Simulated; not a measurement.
ZrS2, one cell by several methods

```
Zr S
1.0
     3.69138    0.00000    0.00000
    -1.84569    3.19683    0.00000
     0.00000    0.00000    6.04108
Zr S
1 2
Cartesian
  0.0000 0.0000 0.0000
  1.8457 1.0656 4.6038
  0.0000 2.1312 1.4372
```

Atoms are numbered in the order listed.

The cell is the one relaxed in the Materials Project (mp-1186), not relaxed further here; entries there can be hypothetical.

All numbers are computed: DFT, r2SCAN, PAW with the program's default frozen-core files, scalar-relativistic; DFT, r2SCAN, all-electron PAW with datasets made for the crystal, scalar-relativistic; DFT, r2SCAN, all-electron LAPW, scalar-relativistic.

For PAW: a Γ-centred 8×8×5 k mesh, Fermi–Dirac smearing of 0.03 eV, cutoff 500 eV, no spin polarisation; the PAW files were made with PBE, and the program remakes their frozen cores for this functional. The crystal-made all-electron datasets (AE datasets) take a cutoff of 240 eV at this cell. LAPW targets a basis error of 1 meV/atom. The runs share mesh, smearing and spin set-up. Plane-wave (PAW) pressures include the program's estimate of the Pulay term.

Stress and pressure are positive in compression.

Spin–orbit coupling is left out, which moves gradients at and beside heavy atoms by some per cent and at worst by a factor of two.

Levels count from the top of the valence band.

```json
{"quantity": "pressure (GPa)", "PAW": "0.00", "AE datasets": "0.01", "LAPW": "0.01"}
{"quantity": "stress xx (GPa)", "PAW": "-0.03", "AE datasets": "-0.02", "LAPW": "-0.02"}
{"quantity": "stress zz (GPa)", "PAW": "0.06", "AE datasets": "0.08", "LAPW": "0.07"}
{"quantity": "force on S2, z (eV/Å)", "PAW": "0.020", "AE datasets": "0.019", "LAPW": "0.018"}
{"quantity": "band gap (eV)", "PAW": "1.338", "AE datasets": "1.339", "LAPW": "1.339"}
{"quantity": "highest filled level at H (eV)", "PAW": "-1.802", "AE datasets": "-1.803", "LAPW": "-1.803"}
{"quantity": "lowest empty level at H (eV)", "PAW": "2.648", "AE datasets": "2.650", "LAPW": "2.650"}
{"quantity": "highest filled level at K (eV)", "PAW": "-1.471", "AE datasets": "-1.470", "LAPW": "-1.470"}
{"quantity": "lowest empty level at K (eV)", "PAW": "2.544", "AE datasets": "2.546", "LAPW": "2.545"}
{"quantity": "highest filled level at Γ (eV)", "PAW": "-0.053", "AE datasets": "-0.052", "LAPW": "-0.052"}
{"quantity": "lowest empty level at Γ (eV)", "PAW": "1.900", "AE datasets": "1.902", "LAPW": "1.902"}
{"quantity": "field gradient Vzz at Zr1 (10²¹ V/m²)", "PAW": "-0.28", "AE datasets": "-0.27", "LAPW": "–"}
{"quantity": "field gradient Vzz at S2 (10²¹ V/m²)", "PAW": "-0.22", "AE datasets": "-0.22", "LAPW": "–"}
```

PAW's pressure differs from the LAPW value by about 0.01 GPa or less.

Time and hardware: 3 timed runs behind this (inputs of 3 atoms) took 39 to 44 s of wall time each, on one thread (processor not recorded). Launch command: `dft run input.yaml --threads 1 --pin off --max-ram 4096MiB --backend cpu --events-out ev --progress --plain --runs-dir out`. The program was a development build.
